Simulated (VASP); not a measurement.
**BRh under changes of volume**

One of the cells (10.315 Å³/atom); the others are scaled copies at fixed shape and fractional positions:

```
CELL_PARAMETERS angstrom
3.39944 0.00000 0.00000
-1.69972 2.94400 0.00000
0.00000 0.00000 4.12281
ATOMIC_POSITIONS crystal
Rh 0.33333 0.66667 0.25000
Rh 0.66667 0.33333 0.75000
B 0.00000 0.00000 0.50000
B 0.00000 0.00000 0.00000
```

The cell comes from a database or a generator and needn't be the stable form of this composition.

* Program: VASP 6.6.1
* Functional: PBE
* Potentials or basis: VASP PAW PBE potentials, release 64 (Rh_pv, B)
* Cutoff: 520 eV
* k mesh: 9 × 9 × 7
* Occupations: fermi-dirac, width 0.05 eV
* Spin: no spin polarisation

```csv
volume (Å³/atom),energy over the lowest point (meV/atom),pressure (GPa)
9.506,51.97,24.5
9.708,25.89,16.7
9.911,?,?
10.315,0.00,-2.2
10.517,5.91,-7.2
10.720,17.86,-11.8
```

Task: What does the run at 9.911 Å³/atom give?

Result: Energy over the lowest point 9.17 meV/atom; pressure 9.7 GPa.

Worked out: A Birch-Murnaghan fit of order 3 (a polynomial in V^(-2/3)) to the other rows has its minimum at 10.24 Å³/atom with B0 = V·E''(V) = 281 GPa and B' = 4.6 at fixed shape and positions, which overstates the stiffness. It gives 9.11 meV/atom at 9.911 Å³/atom, against the run's 9.17, and -dE/dV = 9.8 GPa, against 9.7.

Energies are extrapolated to zero smearing.

Run times: 6 timed runs behind this (PBE equation of state; inputs of 4 atoms) took 31 to 45 s of wall time each (median 36 s), on one MPI rank of Intel Xeon Platinum 8488C (Sapphire Rapids). Launch command: `mpirun -np 1 vasp_std > vasp.out`. The hosts were shared, so the times are rough.
